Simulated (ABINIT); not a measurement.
Runs of ABINIT 10.8.3 (patched build) on SnAu (Yuanjiangite). Symmetry: P6_3/mmc, No. 194, hexagonal system. Conventional cell: a = 4.314 Å, b = 4.314 Å, c = 5.512 Å, α = 90.00°, β = 90.00°, γ = 120.00°. Au (site symmetry -3m) is surrounded by 2 Au at 2.76 Å and 6 Sn at 2.85 Å. Sn (site symmetry -6m2) is surrounded by 6 Au at 2.85 Å. 

```csv
task,potentials or basis,k mesh,mesh quality,gap on the mesh (eV),pressure (GPa)
single point,JTH PAW LDA v2.0,3 × 3 × 2,coarse,none,-0.7
single point,JTH PAW LDA v2.0,6 × 6 × 4,not flagged,none,(a)
single point,JTH PAW LDA v2.0,4 × 4 × 3,coarse,none,-1.2
band structure,JTH PAW LDA v2.0 sp,7 × 7 × 5,not flagged,none,-0.8
```

Alike in all rows: level LDA; no spin polarisation; cell as given; cutoff (eV) 680; smearing fermi-dirac 0.05 eV.

Problem. Estimate the missing entries.

Solution. (a) -1.3.

Caveats: some runs use coarse meshes; this set keeps more shells in the core, which shifts pressures and gaps (some runs).

A k mesh can miss the band edges, and the runs leave out spin-orbit coupling on Au, Sn.

A gap of «none» marks a metal or a gap under the smearing width.

Not every run made on this cell is shown here.

Wall time of the runs with 4 atoms in the input: LDA single point (3 runs), 64 s to 4 min each; LDA band structure, 6.9 min. They ran on one thread of Arm Neoverse V1. Launch command: `abinit run.abi > log 2>&1`. The times give a sense of scale, and aren't a controlled comparison. The hosts were shared with other jobs.
